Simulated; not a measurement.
Relaxation of NiPt

Computed with DFT PBEsol, scalar-relativistic, plane waves, PAW. Settings: 420 eV cutoff, 8×8×8 k-mesh, Gaussian smearing of 0.10 eV, collinear spin.

What was changed: 4 of 8 Pt sites taken by Ni, cell and atoms relaxed.

Spin-orbit coupling is left out, which matters for the bands and energies of heavy elements.

Command:

```bash
dft run input.yaml --threads 1 --pin off --max-ram 2560MiB --backend cpu --events-out ev --progress --plain --runs-dir out
```

Input:

```yaml
crystal:
  lattice:
    - [-3.690603283, 3.690603283, 0.0]
    - [-3.690603283, 0.0, 3.690603283]
    - [0.0, 3.690603283, 3.690603283]
  atoms:
    - { symbol: Pt, position: [0.0, 0.0, 0.0] }
    - { symbol: Pt, position: [0.5, 0.0, 0.0] }
    - { symbol: Ni, position: [0.0, 0.5, 0.0], spin: 0.73 }
    - { symbol: Pt, position: [0.0, 0.0, 0.5] }
    - { symbol: Ni, position: [0.5, 0.5, 0.0], spin: 0.73 }
    - { symbol: Pt, position: [0.5, 0.0, 0.5] }
    - { symbol: Ni, position: [0.0, 0.5, 0.5], spin: 0.73 }
    - { symbol: Ni, position: [0.5, 0.5, 0.5], spin: 0.73 }
basis:
  ecutwfc: 420
kpoints:
  mp_grid: { grid: [8, 8, 8] }
hamiltonian:
  xc: pbesol
scf:
  occupations: { method: gaussian, width: 0.1 }
output:
  forces: true
  stress: true
  eigenvalues: true
  populations: true
  write_density: true
  write_potential: true
  elf: true
  volumetric_format: npy
magnetization:
  spin_polarized: true
relax:
  adjacent_minimum: "off"
  f_tol: 0.015
  max_steps: 60
  cell: { stress_tol: 0.15 }
```

F is the free energy. Steps run on the plane waves of an earlier cell, but the last one, and at times one on the way, on a freshly chosen basis, so a repeated geometry can differ a little in energy.

Steps:

```tsv
step	F − F(1) (eV)	largest force component (eV/Å)	V (Å³/atom)	P (GPa)
1	0.0000	0.000	12.567	10.78
2	-0.2329	0.000	13.205	-3.52
3	-0.2499	0.000	13.055	-0.76
4	-0.2511	0.000	13.013	0.03
5	-0.2525	0.000	13.013	0.03
```

Relaxed structure:

```xyz
8
Lattice="-3.7894 3.7894 0.0000 -3.6797 0.1097 3.6797 0.0000 3.7894 3.7894" Properties=species:S:1:pos:R:3 pbc="T T T"
Pt    0.0000    0.0000    0.0000
Pt   -1.8947    1.8947    0.0000
Ni   -1.8398    0.0549    1.8398
Pt    0.0000    1.8947    1.8947
Ni   -3.7346    1.9496    1.8398
Pt   -1.8947    3.7894    1.8947
Ni   -1.8398    1.9496    3.7346
Ni   -3.7346    3.8443    3.7346
```

It takes space group R-3m (No. 166, trigonal). The conventional cell has a = 2.680 Å, b = 2.680 Å, c = 12.557 Å, α = 90.00°, β = 90.00°, γ = 120.00°. Around Pt (site symmetry -3m) lie 6 Ni at 2.60 Å and 6 Pt at 2.68 Å. Around Ni (site symmetry -3m) lie 6 Pt at 2.60 Å and 6 Ni at 2.68 Å.

The run converged. It took 6.7 min on 1 thread of Intel(R) Xeon(R) Platinum 8259CL CPU @ 2.50GHz (Skylake/Cascade Lake), on a shared host, peak memory 1.1 GiB.